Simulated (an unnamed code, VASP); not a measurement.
## SiO2 in VASP and in the unnamed code

```
Si O
1.0
     5.01972    0.00000    0.00000
    -2.50986    4.34721    0.00000
     0.00000    0.00000    5.50901
Si O
3 6
Direct
  0.00000 0.47645 0.33333
  0.52355 0.52355 0.00000
  0.47645 0.00000 0.66667
  0.15857 0.74412 0.53885
  0.58555 0.84143 0.87218
  0.25588 0.41445 0.20551
  0.41445 0.25588 0.79449
  0.84143 0.58555 0.12782
  0.74412 0.15857 0.46115
```

The cell comes from a database or a generator and needn't be the stable form of this composition.

Alike in both runs: functional PBE; k mesh 6 × 6 × 4; occupations gaussian, width 0.02 eV; no spin polarisation.

The unnamed code relaxed the structure, and its values are those at the end. VASP's run is a single point on that final structure, the one shown.

|  | VASP | unnamed code |
| --- | --- | --- |
| version | VASP 6.6.1 | unnamed code |
| potentials or method | VASP PAW PBE potentials, release 64 (Si, O) | scalar-relativistic, plane waves, PAW |
| plane-wave cutoff (eV) | 520 | 420 |
| valence electrons in the cell | 48 | 48 |

```csv
,VASP,unnamed code,unnamed code less VASP
gap on the k mesh at the Fermi level (eV),5.68,5.68,+0.001
least direct gap on the mesh (eV),6.02,6.01,-0.003
pressure (GPa),0.1,0.0,-0.11
rms of the force components (eV/Å),0.005,0.000,-0.0050
```

A k mesh can miss the band edges. PBE gaps usually lie below the measured ones, often by a third to a half.
